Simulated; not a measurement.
# A point defect in RbCl: Cl on a Rb site, part 3 of 4

What does a Cl on a Rb site cost in RbCl, and how do its neighbours move? It is set in a cell of 32 host atoms, in the charges +2, +1, 0.

DFT PBEsol, scalar-relativistic, plane waves, PAW. Earlier steps stand in the parts before.

### Step 6. The log goes on: Cl on a Rb site (a), charge +1, atoms relaxed at the host's cell

The log, continued (excerpt; [...] marks lines left out):

```text
[...]
SCF iter   1: F=—  HF=-66346.175349 eV  |F-HF|=—  |Δ(HF+E_count)|=         —  Δρ=3.78e-3 (↑8.72e-4 ↓3.78e-3)  dr2=7.03e-1  dr2_m=3.54e-2  M=3.000 μB ∫|m|=3.120 μB  β_m=0.30  ethr=2.73e-4  ⟨swp⟩=1.5  Hψ=1681  notcnv=0  defer=110
[...]
spin=Collinear: Resta preconditioning applied to the charge; magnetization (m = ρ↑ − ρ↓) channel mixes plain (no charge-response kernel on spin).
[...]
  F (periodic)     = -66346.380458  (uncorrected; the corrections below are reported, never added to it)
[...]
  F Makov-Payne    = -66346.007196  (F + E_corr1; no measured alignment; for a localised charge, not one spread in a band: unchecked)
  no potential alignment in this run, which stands beside a crystal: run the host's input off dft write-host-input, and read the two finished runs by dft place-levels (neither reads a slab, a wire or a sheet, whose cell leaves a vacuum)
--- Band table (eV) ---
```

### Step 7. More of the same log: Cl on a Rb site (a), charge +1, atoms relaxed at the host's cell

The log, continued:

```text
  k-point 0 ↑: bands = ["-23.2451", "-23.2451", "-23.2451", "-22.7977", "-22.7973", "-22.7973", "-22.7973", "-22.7890", "-22.7890", "-22.7890", "-22.7888", "-22.7888", "-22.7887", "-22.7887", "-22.7887", "-13.6967", "-11.6090", "-11.6090", "-11.6090", "-11.5655", "-11.5655", "-11.4766", "-11.0480", "-11.0480", "-11.0480", "-11.0347", "-11.0347", "-11.0347", "-10.8900", "-10.8895", "-10.8895", "-10.8895", "-7.4344", "-7.4344", "-7.4275", "-7.3360", "-7.3360", "-7.3360", "-7.3321", "-7.3321", "-7.3321", "-6.9944", "-6.9944", "-6.9928", "-6.9928", "-6.9928", "-6.9899", "-6.9899", "-6.9899", "-6.9698", "-6.9698", "-6.9698", "-6.9533", "-6.9506", "-6.9452", "-6.9452", "-6.9452", "-6.9232", "-6.9232", "-6.9232", "-6.9225", "-6.9225", "-6.9211", "-6.9211", "-6.9211", "-6.8804", "-6.8804", "-6.8788", "-6.8788", "-6.8788", "-6.8706", "-6.8706", "-6.8706", "-6.8613", "-6.8613", "-6.8613", "-6.8542", "-2.1006", "-2.1006", "-2.1006", "-0.0941", "0.0750", "0.0750", "0.0750", "0.0849", "0.0849", "0.2527", "0.2527", "0.2527", "0.2849", "0.2849", "0.2849", "0.4440", "0.4440", "0.4440", "0.4522", "0.4522", "0.4522", "0.4531", "0.4531", "0.4747", "0.5727", "0.5727", "0.5727", "0.6312", "0.6312", "0.6312", "0.6907", "0.6907", "0.6907", "0.7071", "0.7071", "0.7406", "0.7707", "0.7707", "0.7707", "0.7864", "0.8117", "0.8117", "0.8117", "0.8494", "0.8494", "0.8494", "0.8584", "0.8584", "1.0172", "1.0172", "1.0172", "7.0027", "7.0027", "7.0027", "7.3841", "7.8066", "7.8066", "7.8066", "7.9127", "7.9298", "7.9298", "7.9476", "7.9476", "7.9476", "8.1871", "8.1871", "8.1871", "8.5549", "8.5549", "8.5549", "8.5825", "8.7306", "8.7306", "8.7684", "8.7684", "8.7684", "8.7823", "8.7823", "8.7823", "9.1796", "9.1796", "9.1796", "9.4714"]
  k-point 1 ↑: bands = ["-23.2453", "-23.2451", "-23.2449", "-22.8011", "-22.7958", "-22.7958", "-22.7920", "-22.7915", "-22.7915", "-22.7915", "-22.7915", "-22.7884", "-22.7877", "-22.7877", "-22.7863", "-13.6967", "-11.6129", "-11.6129", "-11.6096", "-11.5649", "-11.5621", "-11.4746", "-11.0606", "-11.0606", "-11.0426", "-11.0424", "-11.0244", "-11.0120", "-10.9264", "-10.8895", "-10.8895", "-10.8516", "-7.4344", "-7.4344", "-7.4322", "-7.4019", "-7.4019", "-7.3341", "-7.3335", "-7.2643", "-7.2643", "-7.0720", "-7.0720", "-7.0474", "-7.0304", "-7.0038", "-7.0003", "-7.0003", "-6.9922", "-6.9922", "-6.9755", "-6.9755", "-6.9486", "-6.9430", "-6.9389", "-6.9370", "-6.9332", "-6.9332", "-6.9286", "-6.9130", "-6.9063", "-6.9035", "-6.9035", "-6.8921", "-6.8758", "-6.8732", "-6.8732", "-6.8707", "-6.8707", "-6.8626", "-6.8621", "-6.8614", "-6.8501", "-6.8433", "-6.8433", "-6.8426", "-6.8273", "-2.1005", "-2.0869", "-2.0869", "-0.1591", "-0.0407", "-0.0025", "0.0030", "0.0030", "0.0632", "0.1687", "0.1687", "0.2213", "0.2213", "0.2461", "0.3007", "0.3012", "0.4088", "0.4266", "0.4266", "0.4383", "0.5031", "0.5399", "0.5454", "0.5454", "0.5910", "0.6122", "0.6334", "0.6334", "0.6403", "0.6714", "0.6714", "0.7092", "0.7178", "0.7178", "0.7337", "0.7362", "0.7489", "0.7489", "0.7966", "0.7966", "0.7984", "0.8041", "0.8308", "0.8308", "0.9486", "0.9558", "0.9932", "0.9932", "1.0101", "1.0639", "1.0639", "6.2917", "7.2657", "7.3499", "7.4322", "7.4322", "7.5987", "7.6883", "7.6883", "7.9919", "7.9919", "8.1119", "8.1293", "8.1297", "8.3190", "8.3742", "8.3792", "8.3844", "8.3844", "8.5225", "8.5255", "8.5255", "8.5461", "8.7567", "8.8021", "8.8099", "8.8099", "8.9443", "8.9443", "8.9671", "9.1636", "9.4082", "9.4816"]
  k-point 0 ↓: bands = ["-23.2422", "-23.2422", "-23.2422", "-22.7976", "-22.7972", "-22.7972", "-22.7972", "-22.7889", "-22.7889", "-22.7889", "-22.7887", "-22.7887", "-22.7886", "-22.7886", "-22.7886", "-12.5034", "-11.3231", "-11.3231", "-11.3231", "-11.2800", "-11.2800", "-11.0519", "-11.0463", "-11.0463", "-11.0463", "-11.0331", "-11.0331", "-11.0331", "-10.8895", "-10.8893", "-10.8893", "-10.8893", "-7.4255", "-7.4255", "-7.4189", "-7.3344", "-7.3344", "-7.3344", "-7.3306", "-7.3306", "-7.3306", "-6.9929", "-6.9929", "-6.9914", "-6.9914", "-6.9914", "-6.9894", "-6.9894", "-6.9894", "-6.9682", "-6.9682", "-6.9682", "-6.9530", "-6.9476", "-6.9444", "-6.9444", "-6.9444", "-6.9228", "-6.9228", "-6.9228", "-6.9198", "-6.9198", "-6.9192", "-6.9192", "-6.9192", "-6.8805", "-6.8805", "-6.8788", "-6.8788", "-6.8788", "-6.8696", "-6.8696", "-6.8696", "-6.8611", "-6.8611", "-6.8611", "-6.8518", "-1.2863", "-1.2863", "-1.2863", "0.1905", "0.1905", "0.1905", "0.3557", "0.3787", "0.3787", "0.3787", "0.3809", "0.3809", "0.3809", "0.4341", "0.4341", "0.4647", "0.4647", "0.4647", "0.5100", "0.5616", "0.5616", "0.5616", "0.5923", "0.5923", "0.6098", "0.6098", "0.6098", "0.6566", "0.6566", "0.6566", "0.6949", "0.6949", "0.6949", "0.7079", "0.7079", "0.7413", "0.7730", "0.7730", "0.7730", "0.7872", "0.8232", "0.8232", "0.8232", "0.8512", "0.8512", "0.8512", "0.8588", "0.8588", "1.8040", "1.8040", "1.8040", "7.0388", "7.0388", "7.0388", "7.4159", "7.8250", "7.8250", "7.8250", "7.9266", "7.9409", "7.9409", "7.9710", "7.9710", "7.9710", "8.2206", "8.2206", "8.2206", "8.5832", "8.5832", "8.5832", "8.5866", "8.7689", "8.7689", "8.7815", "8.7815", "8.7815", "8.8064", "8.8064", "8.8064", "9.2151", "9.2151", "9.2151", "9.5142"]
  k-point 1 ↓: bands = ["-23.2425", "-23.2422", "-23.2420", "-22.8010", "-22.7957", "-22.7957", "-22.7918", "-22.7914", "-22.7914", "-22.7914", "-22.7914", "-22.7883", "-22.7876", "-22.7876", "-22.7862", "-12.5032", "-11.3277", "-11.3277", "-11.3247", "-11.2802", "-11.2771", "-11.0601", "-11.0584", "-11.0584", "-11.0407", "-11.0306", "-11.0208", "-11.0097", "-10.9262", "-10.8893", "-10.8893", "-10.8510", "-7.4258", "-7.4258", "-7.4235", "-7.4002", "-7.4002", "-7.3325", "-7.3319", "-7.2628", "-7.2628", "-7.0714", "-7.0714", "-7.0467", "-7.0302", "-7.0026", "-6.9994", "-6.9994", "-6.9914", "-6.9914", "-6.9745", "-6.9745", "-6.9468", "-6.9409", "-6.9387", "-6.9353", "-6.9321", "-6.9321", "-6.9285", "-6.9130", "-6.9052", "-6.9032", "-6.9032", "-6.8886", "-6.8757", "-6.8724", "-6.8724", "-6.8687", "-6.8687", "-6.8615", "-6.8615", "-6.8591", "-6.8462", "-6.8434", "-6.8434", "-6.8410", "-6.8274", "-1.2864", "-1.2677", "-1.2677", "0.0474", "0.0942", "0.0942", "0.1993", "0.2611", "0.2611", "0.3144", "0.3144", "0.3544", "0.3788", "0.4021", "0.4030", "0.5053", "0.5155", "0.5403", "0.5403", "0.5425", "0.5787", "0.5804", "0.5971", "0.5971", "0.6239", "0.6268", "0.6503", "0.6562", "0.6562", "0.6985", "0.6985", "0.7208", "0.7335", "0.7335", "0.7375", "0.7557", "0.7659", "0.7659", "0.8014", "0.8031", "0.8031", "0.8046", "0.8336", "0.8336", "0.9512", "0.9574", "0.9996", "0.9996", "1.8016", "1.8612", "1.8612", "6.3205", "7.2821", "7.3903", "7.4511", "7.4511", "7.6581", "7.7024", "7.7024", "8.0251", "8.0251", "8.1309", "8.1360", "8.1595", "8.3459", "8.3939", "8.4002", "8.4134", "8.4134", "8.5388", "8.5422", "8.5422", "8.5479", "8.7641", "8.8435", "8.8435", "8.8446", "8.9569", "8.9569", "9.0109", "9.1933", "9.4322", "9.5179"]
--- Relaxed structure (7 steps of the walk, 7 accepted, 0 SCFs on fresh bases) ---
  F+E_penalty+E_count = -66346.38045801 eV   max|allowed force component| = 2.282e-3 eV/Å
  atoms:
    - { symbol: Cl, position: [0.5, 0.25, 0.24999999999999997] }
    - { symbol: Rb, position: [0.2508614408906114, 0.24999999999999997, 0.49913855910938854] }
    - { symbol: Rb, position: [0.0, 0.24999999999999994, 0.75] }
    - { symbol: Rb, position: [0.7491385591093885, 0.0008614408906113258, 0.24999999999999986] }
    - { symbol: Rb, position: [0.7491385591093886, 0.24999999999999992, 0.0008614408906114368] }
    - { symbol: Rb, position: [0.4999999999999999, 0.0008614408906114108, 0.4991385591093885] }
    - { symbol: Rb, position: [0.25086144089061135, 0.000861440890611409, 0.7517228817812227] }
    - { symbol: Rb, position: [0.0, 0.75, 0.24999999999999994] }
    - { symbol: Rb, position: [1.0017228817812227, 1.0008614408906114, 1.0008614408906114] }
    - { symbol: Rb, position: [0.7491385591093885, 0.7482771182187771, 0.49913855910938854] }
    - { symbol: Rb, position: [0.4999999999999999, 0.75, 0.75] }
    - { symbol: Rb, position: [0.2508614408906114, 0.49913855910938854, 0.24999999999999997] }
    - { symbol: Rb, position: [0.25086144089061146, 0.7517228817812229, 0.0008614408906114368] }
    - { symbol: Rb, position: [-0.0017228817812228207, 0.49913855910938854, 0.49913855910938854] }
    - { symbol: Rb, position: [0.7491385591093885, 0.49913855910938854, 0.7482771182187771] }
    - { symbol: Rb, position: [0.49999999999999994, 0.49913855910938854, 0.0008614408906114096] }
    - { symbol: Cl, position: [0.7222228028383542, 0.24999999999999994, 0.4722228028383542] }
    - { symbol: Cl, position: [0.49999999999999994, 0.25, 0.75] }
    - { symbol: Cl, position: [0.2777771971616458, 0.24999999999999997, 0.027777197161645787] }
    - { symbol: Cl, position: [0.0, 0.0, 0.49999999999999994] }
    - { symbol: Cl, position: [-1.6577268018259227e-19, 0.24999999999999997, 0.24999999999999997] }
    - { symbol: Cl, position: [0.75, -9.946360810955524e-20, 0.75] }
    - { symbol: Cl, position: [0.49999999999999994, 0.027777197161645728, 0.027777197161645728] }
    - { symbol: Cl, position: [0.24999999999999994, 0.75, 0.49999999999999994] }
    - { symbol: Cl, position: [0.27777719716164573, 0.027777197161645784, 0.24999999999999997] }
    - { symbol: Cl, position: [-1.6577268018259227e-19, 0.75, 0.75] }
    - { symbol: Cl, position: [0.75, 0.75, -3.3154536036518434e-19] }
    - { symbol: Cl, position: [0.5, 0.47222280283835427, 0.4722228028383542] }
    - { symbol: Cl, position: [0.49999999999999994, 0.75, 0.24999999999999997] }
    - { symbol: Cl, position: [0.25, 0.49999999999999994, 0.75] }
    - { symbol: Cl, position: [0.0, 0.49999999999999994, 0.0] }
    - { symbol: Cl, position: [0.7222228028383542, 0.47222280283835416, 0.24999999999999997] }
--- Löwdin populations: 32 sites ---
  site symbol       q [e]    m [muB]
     0     Cl      6.7483     1.1983
     1     Rb      8.2224    -0.0005
     2     Rb      8.2062     0.0060
     3     Rb      8.2224    -0.0005
     4     Rb      8.2224    -0.0005
     5     Rb      8.2224    -0.0005
     6     Rb      8.2224    -0.0005
     7     Rb      8.2062     0.0060
     8     Rb      8.2224    -0.0005
     9     Rb      8.2224    -0.0005
    10     Rb      8.2062     0.0060
    11     Rb      8.2224    -0.0005
    12     Rb      8.2224    -0.0005
    13     Rb      8.2224    -0.0005
    14     Rb      8.2224    -0.0005
    15     Rb      8.2224    -0.0005
    16     Cl      7.4976     0.2948
    17     Cl      7.7095     0.0002
    18     Cl      7.4976     0.2948
    19     Cl      7.7078     0.0020
    20     Cl      7.7095     0.0002
    21     Cl      7.7078     0.0020
    22     Cl      7.4976     0.2948
    23     Cl      7.7078     0.0020
    24     Cl      7.4976     0.2948
    25     Cl      7.7095     0.0002
    26     Cl      7.7078     0.0020
    27     Cl      7.4976     0.2948
    28     Cl      7.7095     0.0002
    29     Cl      7.7078     0.0020
    30     Cl      7.7078     0.0020
    31     Cl      7.4976     0.2948
  spilling = 0.003536 (of n_electrons = 253.000000)
```

Wall time 3.2 min (4 threads of an Arm CPU, shared host); peak memory 3 GiB.

Relaxation path:

```tsv
step	energy from step 1 (eV/cell)	largest force component (eV/Å)
1	0.0000	0.2694
2	-0.1546	0.2568
3	-0.4004	0.1370
4	-0.4452	0.0838
5	-0.4543	0.0667
6	-0.4631	0.0021
7	-0.4631	0.0023
```

Step 1 is the start. Step 7 solves the same geometry again.

The largest move, 0.41 Å, is shared by several atoms, Cl28 among them.

Total moment 3.00 μB. The largest moments inside atomic spheres (μB): Cl1 (1.15).

The maps below use the cell's axes, with the origin moved to put the defect at the centre.

Density in a lattice plane of the grid's cell (edges 11.33 and 11.33 Å, at 0.496 of the third edge), which holds Cl and Rb.

Ten even steps from '0' (0.00 e/Å³) to '9' (2.09 e/Å³):
```
951000000038841000000049
200000000012100000000012
000000111000000000000000
000004883000000002320000
000039593000000047751000
000049961000000273740000
000012200000000145300000
111000000000111000000000
773000000003772000000003
073000000027173000000037
751000000037741000000037
100000000012100000000012
000000243100000000111000
000003857200000004983000
000015665100000039593000
000003531000000049951000
000000000000000012100000
111000000000111000000000
883000000003773000000004
493000000038083000000039
```
Columns run along the first of these edges and rows up along the second, over one cell in 24 and 20 even steps from the bottom left corner. Atoms in the plane (fractional): Cl at (0.50, 0.50), Rb at (0.25, 0.74), Rb at (0.00, 1.00), Rb at (0.75, 0.25), Cl at (0.72, 0.72), Cl at (0.50, 1.00), Cl at (0.28, 0.27), Cl at (0.00, 0.50).

ELF in the same plane.

Values, 12 rows by 12 columns:
```
0.87 0.16 0.01 0.01 0.05 0.81 0.86 0.52 0.01 0.03 0.02 0.79
0.02 0.01 0.09 0.83 0.66 0.06 0.21 0.01 0.36 0.73 0.37 0.02
0.00 0.01 0.84 0.05 0.87 0.01 0.00 0.24 0.88 0.66 0.75 0.04
0.14 0.04 0.73 0.87 0.11 0.01 0.02 0.21 0.83 0.88 0.47 0.01
0.85 0.78 0.05 0.02 0.01 0.10 0.80 0.58 0.23 0.32 0.01 0.42
0.27 0.86 0.18 0.00 0.02 0.81 0.38 0.83 0.02 0.00 0.15 0.85
0.86 0.52 0.01 0.21 0.16 0.66 0.84 0.16 0.01 0.01 0.06 0.81
0.23 0.01 0.38 0.88 0.84 0.18 0.03 0.01 0.05 0.85 0.66 0.06
0.00 0.04 0.75 0.60 0.88 0.29 0.00 0.01 0.86 0.05 0.85 0.01
0.01 0.02 0.45 0.77 0.49 0.01 0.13 0.04 0.74 0.86 0.16 0.01
0.84 0.75 0.02 0.06 0.01 0.42 0.84 0.78 0.04 0.02 0.01 0.09
0.01 0.86 0.02 0.00 0.17 0.85 0.27 0.86 0.20 0.00 0.01 0.85
```
Columns run along the first of these edges and rows up along the second, over one cell in 12 and 12 even steps from the bottom left corner. Atoms in the plane (fractional): Cl at (0.50, 0.50), Rb at (0.25, 0.74), Rb at (0.00, 1.00), Rb at (0.75, 0.25), Cl at (0.72, 0.72), Cl at (0.50, 1.00), Cl at (0.28, 0.27), Cl at (0.00, 0.50).

Both are smooth fields of the valence electrons: close to the nuclei they are not physical.

Spin density (up less down) in a lattice plane of the grid's cell (edges 11.33 and 11.33 Å, at 0.496 of the third edge), which holds Cl and Rb.

Ten even steps from '0' (0.00 e/Å³) to '9' (0.36 e/Å³):
```
000000000000000000000000
000000000000000000000000
000000000000000000000000
000000000000000000220000
000000000000000000430000
000000000000000042000000
000000000000000032000000
000000000000110000000000
000000000004883000000000
000000000039293000000000
000000000039951000000000
000000000002200000000000
000000012000000000000000
000000035100000000000000
000002400000000000000000
000002200000000000000000
000000000000000000000000
000000000000000000000000
000000000000000000000000
000000000000000000000000
```
Columns run along the first of these edges and rows up along the second, over one cell in 24 and 20 even steps from the bottom left corner. Atoms in the plane (fractional): Cl at (0.50, 0.50), Rb at (0.25, 0.74), Rb at (0.00, 1.00), Rb at (0.75, 0.25), Cl at (0.72, 0.72), Cl at (0.50, 1.00), Cl at (0.28, 0.27), Cl at (0.00, 0.50).

Maxima of ELF outside the ion cores: 0.89 in the shell around Cl, 0.8 Å from Cl.

(Part 3 of 4 ends here.)
